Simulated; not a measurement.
Crystal: GeSe.

```
Se Ge
1.0
     0.00000    2.80845    2.80845
     2.80845    0.00000    2.80845
     2.80845    2.80845    0.00000
Se Ge
1 1
Cartesian
  2.8085 2.8085 2.8085
  0.0000 0.0000 0.0000
```

Measurements of this composition are mostly on another form, of space group No. 62.

```yaml
Program: an electronic-structure code
Task: single point
Functional: PBE
Potentials_or_basis: built-in PAW
Cutoff: "420 eV (not typed: the program's choice for these potentials)"
k_mesh: 8 × 8 × 8
Occupations: fermi-dirac, width 0.05 eV
Spin: no spin polarisation
```

On this cell: pressure 1.5 GPa; largest force zero by symmetry; band gap on the k mesh 0.14 eV, direct.

The same run follows on a disturbed copy (atoms moved at random, drawn with an rms of 0.05 Å):

```
CELL_PARAMETERS angstrom
0.00000 2.80845 2.80845
2.80845 0.00000 2.80845
2.80845 2.80845 0.00000
ATOMIC_POSITIONS crystal
Se 0.50977 0.48119 0.50416
Ge 0.97946 0.01149 0.99643
```

What changes?

The energy moves by -4.0 meV/atom; pressure 1.8 GPa; largest force 0.090 eV/Å; band gap on the k mesh 0.17 eV, direct.

Forces on the atoms (eV/Å):
```
Se  -0.044  0.079  0.000
Ge   0.044 -0.079  0.000
```

Stress tensor (GPa, compression positive):
```
 1.74 -0.24  0.00
-0.24  1.93  0.00
 0.00  0.00  1.64
```

The energy falls, though the first cell shows no forces: that form is unstable against this distortion, unless noise or another electronic state is at work.

A k mesh can miss the band edges.

Timing: of two timed runs behind this (PBE single point; inputs of 2 atoms), the shorter needed 1.1 s of wall time and the longer 8.8 s, on one thread of Intel Xeon at 2.3 GHz. Launch command: `dft run input.yaml --threads 1 --pin off --max-ram 3584MiB --backend cpu --events-out ev --progress --plain --runs-dir out`. The hosts were shared, so the times are rough. The program was a development build.
